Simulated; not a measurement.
Sn2Ir:

```
CELL_PARAMETERS angstrom
0.00000 3.16900 3.16900
3.16900 0.00000 3.16900
3.16900 3.16900 0.00000
ATOMIC_POSITIONS crystal
Ir 0.00000 0.00000 0.00000
Sn 0.75000 0.75000 0.75000
Sn 0.25000 0.25000 0.25000
```

Base run:

| Property | Result |
| --- | --- |
| Program | unnamed code |
| Functional | PBEsol |
| Potentials or basis | all-electron LAPW, scalar-relativistic |
| Cutoff | 252 eV |
| Density cutoff | 1010 eV |
| Basis error allowed | 0.002 eV/atom |
| k mesh | 5 × 5 × 5 |
| Occupations | fermi-dirac, width 0.05 eV |
| Spin | no spin polarisation |

Its results: pressure 0.8 GPa.

The run is repeated on the same cell with these changes: functional from PBEsol to LDA; k mesh from 5 × 5 × 5 to 7 × 7 × 7. What comes out?

Pressure -2.4 GPa.

Several settings changed at once, so the effect can't be laid on one alone.

Caveats: the k mesh is thin for a metal, which can move the energy by tens of meV per atom (some runs).

Not every run made on this cell is shown here.

Wall time of the runs with 3 atoms in the input: PBEsol band structure, 11 s on 2 threads of Arm Neoverse V2; LDA band structure, 16 s on 2 threads of Arm Neoverse V1. Each time covers all that its run computed. The hosts were shared with other jobs. The program was a development build.
